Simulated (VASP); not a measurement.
Write the native input for VASP 6.6.1 that does the following.

- Task: single point
- Functional: PBEsol
- Potentials or basis: VASP PAW PBE potentials, release 64 (Ta_pv, S)
- Cutoff: 450 eV
- k mesh: 8 × 8 × 2
- Occupations: gaussian, width 0.05 eV
- Spin: collinear spin, ferromagnetic start
- Starting moments: [1.0, 1.0, 0.0, 0.0, 0.0, 0.0] μB
- Hubbard terms: Ta d U = 4 eV
- Further INCAR settings: ALGO = Normal; EDIFF = 1e-06

The structure of TaS2 lies in POSCAR:

```
TaS2
1.0
    3.3140005200      0.0000000000      0.0000000000
   -1.6570002600      2.8700086400      0.0000000000
    0.0000000000      0.0000000000     12.0969990500
Ta S
2 4
Direct
    0.0000000000      0.0000000000      0.2500000000
    0.0000000000      0.0000000000      0.7500000000
    0.3333333333      0.6666666667      0.1212000000
    0.6666666667      0.3333333333      0.6212000000
    0.3333333333      0.6666666667      0.3788000000
    0.6666666667      0.3333333333      0.8788000000
```

These files were run (other wordings do the same):

INCAR

```
ALGO = Normal
EDIFF = 1E-6
ENCUT = 450
GGA = PS
ISIF = 2
ISMEAR = 0
ISPIN = 2
LASPH = T
LCHARG = F
LDAU = T
LDAUJ = 0 0
LDAUL = 2 -1
LDAUPRINT = 1
LDAUTYPE = 2
LDAUU = 4 0
LMAXMIX = 4
LORBIT = 11
LREAL = F
LWAVE = F
MAGMOM = 1 1 0 0 0 0
NELM = 150
PREC = Accurate
SIGMA = 0.05
```

KPOINTS

```
k-points
0
Gamma
  8 8 2
```

Potentials or basis: VASP PAW PBE potentials, release 64 (Ta_pv, S).

Launch:

```sh
$ cat potpaw_PBE.64/Ta_pv/POTCAR potpaw_PBE.64/S/POTCAR > POTCAR
$ mpirun -np 1 vasp_std > vasp.out
```

Results of the run:

The pressure is 3.4 GPa and the largest force is 0.401 eV/Å. The band gap on the k mesh is none (metal or under the smearing width) and the net moment is 0.94 μB per cell. The site moments are Ta +0.29; S +0.01 μB. The valence electrons inside the program's atomic spheres are Ta 8.71; S 3.73.

Caveat: the PAW data sets were made with another functional, which shifts forces and pressure a little; this functional lacks dispersion, which binds the layers, so the pressure and a relaxed spacing across them are unreliable.

It took 67 s on 1 thread of Intel(R) Xeon(R) 6975P-C (Granite Rapids), on a shared host, peak memory 0.28 GiB.
